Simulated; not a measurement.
A 5-atom cell of Sr3AsN (Pm-3m) from a materials database, relaxed with r2SCAN, was run in a plane-wave code under altered settings. All numbers are computed, without spin polarisation but where a row says otherwise.

```
Sr As N
1.0
     5.08715    0.00000    0.00000
     0.00000    5.08715    0.00000
     0.00000    0.00000    5.08715
Sr As N
3 1 1
Cartesian
  0.0000 2.5436 2.5436
  2.5436 0.0000 2.5436
  2.5436 2.5436 0.0000
  0.0000 0.0000 0.0000
  2.5436 2.5436 2.5436
```

The base run's other keys:
```yaml
kpoints:
  mp_grid: { grid: [2, 2, 2] }
hamiltonian:
  xc: hse06
scf:
  occupations: { method: fixed }
  n_extra_bands: 5
```

It takes 16 iterations with 2553 plane waves at 420 eV and 4 k points, and leaves a mean stress of +0.70 GPa. The gap over this mesh is 1.237 eV. It ran on 4 threads of Intel(R) Xeon(R) Processor @ 2.50GHz (Skylake/Cascade Lake) (shared host).

Outcomes, with energy and stress as changes against the base:

| setting | outcome | ΔF (meV/atom) | Δ mean stress (GPa) | gap on the mesh (eV) | iterations | wall time |
| --- | --- | --- | --- | --- | --- | --- |
| hamiltonian.xc: pbe0 | converged | – | 0.0 | 1.937 | 16 | 23 s |
| scf.mixing.beta: 0.05 | converged | 0.0 | 0.0 | 1.237 | 20 | 23 s |

A dash marks a value that wasn't obtained or can't be compared. Stress is positive in compression. The base took 20 s. The base's mesh is coarse for a hybrid, so its own values aren't converged.

- hamiltonian.xc: pbe0. The mean stress moves by 0.0 GPa and the gap on the mesh by +0.701 eV (to 1.937). It's another functional on the same cell, so totals aren't comparable.

Within 1 meV an atom, 0.1 GPa and 0.005 eV of the base stay: scf.mixing.beta: 0.05.

Spin-orbit coupling is left out.

The program warns that its thresholds are loose for a hybrid's stress.

The meshes of the hybrids are coarse, so their gaps aren't converged to the digits shown.
